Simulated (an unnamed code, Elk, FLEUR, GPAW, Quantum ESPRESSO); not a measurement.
RhAl: energy against volume and a worked fit

Symmetry: Pm-3m, No. 221, cubic system. Conventional cell: a = 2.977 Å, b = 2.977 Å, c = 2.977 Å, α = 90.00°, β = 90.00°, γ = 90.00°. Rh (site symmetry m-3m) is surrounded by 8 Al at 2.58 Å. Around Al (site symmetry m-3m) lie 8 Rh at 2.58 Å.

The cell comes from a database or a generator and needn't be the stable form of this composition.

The cell was scaled at fixed shape and fractions and run with FLEUR, all-electron, FLAPW; PBEsol, k mesh 9 × 9 × 9 on the cell of 2 atoms, fermi-dirac occupations of 0.05 eV, no spin polarisation, no spin-orbit coupling. Energies are those that the program minimises, any entropy of the smearing included. For a metal such a mesh isn't converged to the digits shown.

| V (Å³/atom) | energy over the lowest row (meV/atom) |
| --- | --- |
| 12.4044 | 28.56 |
| 12.6683 | 10.81 |
| 12.9322 | ? |
| 13.1962 | 0.00 |
| 13.4601 | 5.23 |
| 13.7240 | 16.57 |
| 13.9879 | 33.36 |

Fit the third-order Birch-Murnaghan form, give V0, B0 and B′, and predict the energy left open.

With y = (V0/V)^(2/3), E = E0 + (9 V0 B0/16) [(y - 1)³ B′ + (y - 1)² (6 - 4y)]. Least squares through the rows shown give V0 = 13.1219 Å³/atom, E0 = -0.28 meV, B0 = 212.3 GPa (1 eV/Å³ = 160.218 GPa) and B′ = 4.55, with a largest miss of 0.00 meV. At V = 12.9322 the form with these constants gives 1.59 meV; the run gave 1.59 meV an atom. Other set-ups at this level, from all their volumes (Å³/atom, GPa): Elk, all-electron APW+lo, large basis: V0 13.123, B0 212.2; GPAW, PAW data sets generated for this functional: V0 13.242, B0 208.6; the unnamed code, all-electron LAPW, scalar-relativistic: V0 13.120, B0 212.2; Quantum ESPRESSO, GBRV 1.5 PBEsol: V0 13.129, B0 213.

Wall times with 2 atoms in the input, where recorded: PBEsol equation of state in the unnamed code, 43 s on one thread. Each time covers all that its run computed. The hosts were shared with other jobs. The unnamed code was a development build. Quantum ESPRESSO was version 7.5.
